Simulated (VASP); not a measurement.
# Cr (P6_3/mmc) in VASP: notebook, part 2 of 2

VASP 6.6.1. The steps go on from the part before.

**3. Single point, PBEsol, collinear spin, ferromagnetic start**

The input, INCAR:

```
SYSTEM = Cr
ADDGRID = .FALSE.
ALGO = Normal
EDIFF = 1E-6
ENCUT = 500
GGA = PS
ISIF = 2
ISMEAR = 1
ISPIN = 2
LASPH = .TRUE.
LCHARG = .FALSE.
LMAXMIX = 4
LORBIT = 11
LREAL = .FALSE.
LWAVE = .FALSE.
MAGMOM = 3 3
NELM = 100
PREC = Accurate
SIGMA = 0.1
```

The input, KPOINTS:

```
k-points
0
G
  10 10 6
  0 0 0
```

The input, POSCAR:

```
Cr
1.0
    2.7140000000      0.0000000000      0.0000000000
   -1.3570000000      2.3503929459      0.0000000000
    0.0000000000      0.0000000000      4.4100000000
Cr
2
Direct
    0.6666666667      0.3333333333      0.7500000000
    0.3333333333      0.6666666667      0.2500000000
```

Potentials or basis: VASP PAW PBE potentials, release 64 (Cr_pv).

On the command line:

```bash
> cat potpaw_PBE.64/Cr_pv/POTCAR > POTCAR
> mpirun -np 1 vasp_std > vasp.out
```

OUTCAR:

```text
SYSTEM = Cr
   EDIFF = 1E-6
   ENCUT = 500
   GGA = PS
   ISIF = 2
   ISMEAR = 1
   ISPIN = 2
   LASPH = .TRUE.
   LORBIT = 11
   LREAL = .FALSE.
   NELM = 100
   PREC = Accurate

 Found     56 irreducible k-points:

 Following reciprocal coordinates:
            Coordinates               Weight
  0.000000  0.000000  0.000000      1.000000
  0.100000  0.000000  0.000000      6.000000
  0.200000  0.000000  0.000000      6.000000
  0.300000 -0.000000  0.000000      6.000000
  0.400000  0.000000  0.000000      6.000000
  0.500000  0.000000  0.000000      3.000000
   k-points           NKPTS =     56   k-points in BZ     NKDIM =     56   number of bands    NBANDS=     19
   number of dos      NEDOS =    301   number of ions     NIONS =      2
   total plane-waves  NPLWV =  12800
   dimension x,y,z NGX =    20 NGY =   20 NGZ =   32
   dimension x,y,z NGXF=    40 NGYF=   40 NGZF=   64
   ions per type =               2
   NGX,Y,Z   is equivalent  to a cutoff of  12.25, 12.25, 12.06 a.u.
   NGXF,Y,Z  is equivalent  to a cutoff of  24.50, 24.50, 24.13 a.u.
 SYSTEM =  Cr
   PREC   = accura    normal or accurate (medium, high low for compatibility)
   ISTART =      0    job   : 0-new  1-cont  2-samecut
   ICHARG =      2    charge: 1-file 2-atom 10-const
[... 205 lines left out ...]
      3     -34.0202      1.00000
      4     -33.9523      1.00000
      5     -33.9523      1.00000
      6     -33.9493      1.00000
[... 109 lines left out ...]
      6     -34.0166      1.00000
[... 11 lines left out ...]
     18      13.1943      0.00000
     19      16.0684      0.00000

 [... further k-points ...]
[... 5 lines left out ...]
  --------------------------------------------------------------------------------------
  -------------------------------------------------------------------------------------
  Total       -6.0035282     -6.0035282     -5.0736804     -0.0000000      0.0000000      0.0000000
  in kB     -341.9229338   -341.9229338   -288.9646923     -0.0000000      0.0000000      0.0000000
  external PRESSURE =    -324.2701866 kB  Pullay stress =       0.0000000 kB

 VOLUME and BASIS-vectors are now :
 -----------------------------------------------------------------------------
  energy-cutoff  :      500.00
  volume of cell :       28.13
      direct lattice vectors                 reciprocal lattice vectors
     2.714000000  0.000000000  0.000000000     0.368459838  0.212730387  0.000000000
    -1.357000000  2.350392946  0.000000000     0.000000000  0.425460773  0.000000000
     0.000000000  0.000000000  4.410000000     0.000000000  0.000000000  0.226757370

 POSITION                                       TOTAL-FORCE (eV/Angst)
 -----------------------------------------------------------------------------------
      1.35700      0.78346      3.30750        -0.000000      0.000000      0.000000
     -0.00000      1.56693      1.10250         0.000000     -0.000000      0.000000
 -----------------------------------------------------------------------------------
    total drift:                               -0.000000      0.000000     -0.000000

  FREE ENERGIE OF THE ION-ELECTRON SYSTEM (eV)
  ---------------------------------------------------
  free  energy   TOTEN  =       -18.8996148818 eV

  energy  without entropy=      -18.9014778840  energy(sigma->0) =      -18.90023588

 total charge

# of ion       s       p       d       tot
------------------------------------------
    1        0.376   6.283   4.052  10.711
    2        0.376   6.283   4.052  10.711
--------------------------------------------------
tot          0.752  12.565   8.105  21.422

 magnetization (x)

# of ion       s       p       d       tot
------------------------------------------
    1        0.001   0.020   0.753   0.773
    2        0.001   0.020   0.753   0.773
--------------------------------------------------
tot          0.001   0.039   1.505   1.546
```

OSZICAR:

```text
N       E                     dE             d eps       ncg     rms          rms(c)
DAV:   1     0.235619702108E+03    0.23562E+03   -0.13933E+04  4256   0.146E+03
DAV:   2    -0.135461552928E+02   -0.24917E+03   -0.24427E+03  4322   0.426E+02
DAV:   3    -0.212202993974E+02   -0.76741E+01   -0.75101E+01  4509   0.891E+01
DAV:   4    -0.213226641223E+02   -0.10236E+00   -0.10229E+00  5246   0.956E+00
DAV:   5    -0.213251301622E+02   -0.24660E-02   -0.24637E-02  4902   0.148E+00    0.194E+01
DAV:   6    -0.186826775349E+02    0.26425E+01   -0.17141E+01  4412   0.451E+01    0.551E+00
DAV:   7    -0.188820905804E+02   -0.19941E+00   -0.71495E-01  4652   0.777E+00    0.284E+00
DAV:   8    -0.188942744944E+02   -0.12184E-01   -0.31580E-02  5092   0.138E+00    0.111E+00
DAV:   9    -0.188961496668E+02   -0.18752E-02   -0.10789E-02  5334   0.829E-01    0.497E-01
DAV:  10    -0.188992799763E+02   -0.31303E-02   -0.70944E-03  4625   0.468E-01    0.203E-01
DAV:  11    -0.188996047945E+02   -0.32482E-03   -0.59807E-04  5057   0.230E-01    0.767E-02
DAV:  12    -0.188996196780E+02   -0.14884E-04   -0.53494E-05  6333   0.599E-02    0.319E-02
DAV:  13    -0.188996148683E+02    0.48097E-05   -0.13124E-05  4619   0.318E-02    0.130E-02
DAV:  14    -0.188996148818E+02   -0.13511E-07   -0.15851E-06  2927   0.118E-02
   1 F= -.18899615E+02 E0= -.18900236E+02  d E =0.186300E-02  mag=     1.6645
```

The run converged, but some of its settings lie outside the range that counts as converged, so its numbers aren't taken as properties of the crystal.

What came out:

```
Free energy                                           : -18.8996 eV
Pressure                                              : -32.4 GPa
Band gap on the k mesh                                : none (metal or under the smearing width)
Net moment                                            : 1.66 μB per cell
Site moments                                          : Cr +0.77 μB
Valence electrons inside the program's atomic spheres : Cr 10.71
```

Caveat: the pressure on the cell as given is tens of GPa; the PAW data sets were made with another functional, which shifts forces and pressure a little.

**4. Single point, PBEsol, collinear spin, ferromagnetic start**

Changes to INCAR since step 3:

```diff
@@ -4,3 +4,3 @@
 EDIFF = 1E-6
-ENCUT = 500
+ENCUT = 250
 GGA = PS
```

The input, KPOINTS:

```
k-points
0
G
  15 15 8
  0 0 0
```

POSCAR is that of step 3.

Potentials or basis: VASP PAW PBE potentials, release 64 (Cr_pv).

On the command line:

```bash
> cat potpaw_PBE.64/Cr_pv/POTCAR > POTCAR
> mpirun -np 1 vasp_std > vasp.out
```

OUTCAR:

```text
SYSTEM = Cr
   EDIFF = 1E-6
   ENCUT = 250
   GGA = PS
   ISIF = 2
   ISMEAR = 1
   ISPIN = 2
   LASPH = .TRUE.
   LORBIT = 11
   LREAL = .FALSE.
   NELM = 100
   PREC = Accurate

 Found    135 irreducible k-points:

 Following reciprocal coordinates:
            Coordinates               Weight
  0.000000  0.000000  0.000000      1.000000
  0.066667 -0.000000  0.000000      6.000000
  0.133333  0.000000  0.000000      6.000000
  0.200000 -0.000000  0.000000      6.000000
  0.266667  0.000000  0.000000      6.000000
  0.333333  0.000000  0.000000      6.000000
   k-points           NKPTS =    135   k-points in BZ     NKDIM =    135   number of bands    NBANDS=     19
[... 357 lines left out ...]
 -----------------------------------------------------------------------------
  energy-cutoff  :      250.00
  volume of cell :       28.13
      direct lattice vectors                 reciprocal lattice vectors
     2.714000000  0.000000000  0.000000000     0.368459838  0.212730387  0.000000000
    -1.357000000  2.350392946  0.000000000     0.000000000  0.425460773  0.000000000
     0.000000000  0.000000000  4.410000000     0.000000000  0.000000000  0.226757370

 POSITION                                       TOTAL-FORCE (eV/Angst)
 -----------------------------------------------------------------------------------
      1.35700      0.78346      3.30750         0.000000      0.000000      0.000000
     -0.00000      1.56693      1.10250        -0.000000      0.000000      0.000000
 -----------------------------------------------------------------------------------
    total drift:                               -0.000000      0.000000     -0.000000

  FREE ENERGIE OF THE ION-ELECTRON SYSTEM (eV)
  ---------------------------------------------------
  free  energy   TOTEN  =       -18.7797485805 eV

  energy  without entropy=      -18.7801720571  energy(sigma->0) =      -18.77988974

 total charge

# of ion       s       p       d       tot
------------------------------------------
    1        0.375   6.300   4.069  10.744
    2        0.375   6.300   4.069  10.744
--------------------------------------------------
tot          0.750  12.599   8.138  21.487

 magnetization (x)

# of ion       s       p       d       tot
------------------------------------------
    1        0.001   0.024   0.819   0.844
    2        0.001   0.024   0.819   0.844
--------------------------------------------------
tot          0.002   0.048   1.639   1.689
```

stdout:

```text
POSCAR found type information on POSCAR Cr
 POSCAR found :  1 types and       2 ions
 scaLAPACK will be used
 -----------------------------------------------------------------------------
|                                                                             |
|                                                                             |
|     You enforced a specific xc type in the INCAR file but a different       |
|     I HOPE YOU KNOW WHAT YOU ARE DOING!                                     |
|                                                                             |
 -----------------------------------------------------------------------------

 LDA part: xc-table for (Slater+PW92), standard interpolation
 POSCAR, INCAR and KPOINTS ok, starting setup
 FFT: planning ... GRIDC
 FFT: planning ... GRID_SOFT
 FFT: planning ... GRID
 WAVECAR not read
 entering main loop
```

The run converged, but a check on its numbers failed (symmetry, net force, bounds or a known fault of this set-up), so they aren't taken as properties of the crystal.

Caveat: the cutoff lies under the usual one of these potentials, so the numbers hold a large basis-set error; the pressure on the cell as given is tens of GPa; the PAW data sets were made with another functional, which shifts forces and pressure a little.

**5. Single point, PBEsol, collinear spin, ferromagnetic start**

Changes to INCAR since step 4:

```diff
@@ -4,3 +4,3 @@
 EDIFF = 1E-6
-ENCUT = 250
+ENCUT = 400
 GGA = PS
```

The input, KPOINTS:

```
k-points
0
G
  12 12 7
  0 0 0
```

POSCAR is that of step 4.

On the command line:

```bash
> cat potpaw_PBE.64/Cr_pv/POTCAR > POTCAR
> mpirun -np 1 vasp_std > vasp.out
```

These settings aren't checked as converged: the numbers below hold their error.

Results:

```
Free energy                                           : -18.8981 eV
Pressure                                              : -33.0 GPa
Band gap on the k mesh                                : none (metal or under the smearing width)
Net moment                                            : 1.87 μB per cell
Site moments                                          : Cr +0.86 μB
Valence electrons inside the program's atomic spheres : Cr 10.71
```

Caveat: the pressure on the cell as given is tens of GPa; the PAW data sets were made with another functional, which shifts forces and pressure a little.
